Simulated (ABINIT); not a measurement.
An input for ABINIT 10.8.3 (patched build) (ThSi2):

run.abi

```
# Pseudopotentials
pp_dirpath "./"
pseudos "Th.upf, Si.upf"

# Structure
acell 3.985 3.985 4.22 Angstrom
rprim
     1.0000000000     0.0000000000     0.0000000000
    -0.5000000000     0.8660254038     0.0000000000
     0.0000000000     0.0000000000     1.0000000000
ntypat 2
znucl 90 14
natom 3
typat 1 2 2
xred
     0.0029340000    -0.0003090000     0.0028350000
     0.6655690000     0.3287500000     0.5024040000
     0.3334780000     0.6688630000     0.4989380000
chkprim 0
chksymtnons 0
tolsym 1.0e-6

# Plane-wave basis
ecut 789.130201 eV

# k points
kptopt 1
ngkpt 2 2 2
nshiftk 1
shiftk 0.5 0.5 0.5
chksymbreak 0

# Exchange and correlation
ixc 41
fockdownsampling 2 2 2

# Bands and occupations
nband 17
occopt 1

# SCF cycle
nstep 60
diemac 6.0
nline 1
toldfe 1.0e-7

# Output
iomode 3
prtwf 0
prteig 0
prtebands 0
prtvol 2
prtden 1
prtvha 1
prtvclmb 1
prtpot 1
prtelf 1
```

Potentials or basis: PseudoDojo NC SR PBE v0.4.1 standard with unnamed-code NC actinides.

Run with:

```console
$ abinit run.abi > log 2>&1
```

Q: Does this run start?

A: The run stopped without a result. It printed:

run.abo:

```text
[... set-up lines left out ...]
     nproj     2     2     2     0

   2.09764385E+03                                ecore*ucvol(ha*bohr**3)
--------------------------------------------------------------------------------

================================================================================

--- !BeginCycle
iteration_state: {dtset: 1, }
solver: {iscf: 7, nstep: 60, nline: 1, wfoptalg: 0, }
tolerances: {toldfe: 1.00E-07, }
...

     iter   Etot(hartree)      deltaE(h)  residm     vres2

--- !ERROR
message: |
    The Fock list of fockdownsampling 2 2 2 breaks a symmetry of the calculation:
    the energy would depend on the way in which the k-points are folded.
    Action: choose numbers, and a shift, that keep the symmetry, or nsym 1 with kptopt 3.
...
```

The PBE0 single point behind this (3 atoms in its input) lasted 2 s of wall time on one thread of Arm Neoverse V1. The host was shared with other jobs.
